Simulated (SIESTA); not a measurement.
Runs of SIESTA 5.4.2 on FeSb2. It takes space group Pnnm (No. 58, orthorhombic). The conventional cell has a = 5.823 Å, b = 6.523 Å, c = 3.194 Å, α = 90.00°, β = 90.00°, γ = 90.00°. Around Sb (site symmetry m) lie 3 Fe at 2.57 to 2.59 Å and 1 Sb at 2.88 Å. Fe (site symmetry 2/m) is surrounded by 6 Sb at 2.57 to 2.59 Å. 

```csv
level,potentials or basis,gap on the mesh (eV),pressure (GPa),moment (μB),largest force (eV/Å)
vdW-DF-cx,"PseudoDojo 0.4 standard (PBE files), DZP (energy shift 0.003 Ry; two zetas on semicore shells)",none,0.5,1.42,0.35
LDA,"PseudoDojo 0.4 standard (LDA files), DZP (energy shift 0.003 Ry; two zetas on semicore shells)",none,(c),(a),0.44
PBEsol,"PseudoDojo 0.4 standard (PBEsol files), DZP (energy shift 0.003 Ry; two zetas on semicore shells)",none,-0.6,1.74,0.38
BLYP,"PseudoDojo 0.4 standard (PBE files), DZP (energy shift 0.003 Ry; two zetas on semicore shells)",none,10.7,(b),0.29
AM05,"PseudoDojo 0.4 standard (PBEsol files), DZP (energy shift 0.003 Ry; two zetas on semicore shells)",none,-1.7,1.42,0.38
```

Alike in all rows: task band structure; spin collinear, ferromagnetic start; cell as given; k mesh 5 × 4 × 8; smearing fermi-dirac 0.05 eV; grid cutoff 800 Ry; energy shift 0.003 Ry.

Question: Estimate the missing entries.

Answer: (a) 1.23; (b) 1.72; (c) -4.1.

Caveats: short orbitals over semicore shells can move pressures by several GPa; spin-orbit coupling is left out, which moves the levels of the heavy elements; the basis of atomic orbitals isn't converged, which shifts pressures, moduli and gaps; only a ferromagnetic start was run, and an antiferromagnetic order may lie lower in energy; the potentials were made for another functional, which shifts forces and pressure (some runs).

A k mesh can miss the band edges, and the runs leave out spin-orbit coupling on Sb.

A gap of «none» marks a metal or a gap under the smearing width.

Wall time of the runs with 6 atoms in the input: BLYP band structure, 7.4 min; AM05 band structure, 7.6 min; vdW-DF-cx band structure, 10 min; PBEsol band structure, 10 min; LDA band structure, 13 min. They ran on one thread of AMD EPYC 7R43 (Zen 3) or Intel Xeon 6975P-C (Granite Rapids). Launch command of the longest: `siesta < FeSb2.fdf > FeSb2.out 2>&1`. This isn't a like-for-like benchmark. The hosts were shared with other jobs.
